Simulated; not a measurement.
## AlGaN2: moving Ga off its site

AlGaN2, P-4m2, a = 3.141 Å, c = 4.424 Å (as given, not relaxed at this level: -0.4 GPa, forces to 0.09 eV/Å). The structure is a Materials Project entry; whether it is the stable form wasn't checked. The program: r2SCAN, PAW, 500 eV, Γ-centred 8×8×6 mesh on 4 atoms, Gaussian smearing 0.05 eV; no spin polarisation.

```yaml
crystal:
  lattice:
    - [3.14088, 0.00000, 0.00000]
    - [0.00000, 3.14088, 0.00000]
    - [0.00000, 0.00000, 4.42384]
  atoms:
    - { symbol: Al, position: [0.50000, 0.50000, 0.50000] }
    - { symbol: Ga, position: [0.00000, 0.00000, 0.00000] }
    - { symbol: N, position: [0.50000, 0.00000, 0.73826] }
    - { symbol: N, position: [0.00000, 0.50000, 0.26174] }
```

Atom 2 (Ga) moves by x along the unit vector (-0.805, 0.000, -0.593), with its periodic images; all else is held. y is the free energy of the cell over the start, F the force along the path summed over the moved atoms.

| x (Å) | y (meV) | F (eV/Å) |
| --- | --- | --- |
| -0.200 | ? | ? |
| -0.150 | 157.4 | 1.92 |
| -0.100 | 74.0 | 1.40 |
| -0.050 | 19.6 | 0.76 |
| 0.000 | 0.0 | 0.00 |
| 0.050 | 22.1 | -0.91 |
| 0.100 | 94.1 | -2.00 |
| 0.150 | 226.1 | -3.31 |
| 0.175 | 318.1 | -4.06 |
| 0.200 | 429.9 | -4.89 |

Q: Fit y = c2 x² + c3 x³ + c4 x⁴ to the energies of the other rows, give the force constant, and predict energy and force of the missing row.

A: Least squares on the rows shown. y = 8286.4 x² + 10171 x³ + 10607 x⁴. The force constant is 2 c2 = 16.6 eV/Å² (for all images moving together, not for a lone atom). The force −dy/dx at the missing row is 2.43 eV/Å (computed 2.36). At x = -0.200 the fit asked for gives 267.1 meV. The run gave 265.0 meV, so the fit is 2.1 meV too high, a small miss on the scale of the series.

Time and hardware: 10 of the runs behind this (r2SCAN single point; inputs of 4 atoms) needed 4.9 to 41 s of wall time each (median 34 s), on one thread of Intel Xeon 6975P-C (Granite Rapids) or Intel Xeon at 2.5 GHz (Skylake/Cascade Lake). Launch command: `dft run input.yaml --threads 1 --pin off --max-ram 2560MiB --backend cpu --events-out ev --progress --plain --runs-dir out`. The hosts were shared, and the program was a development build.
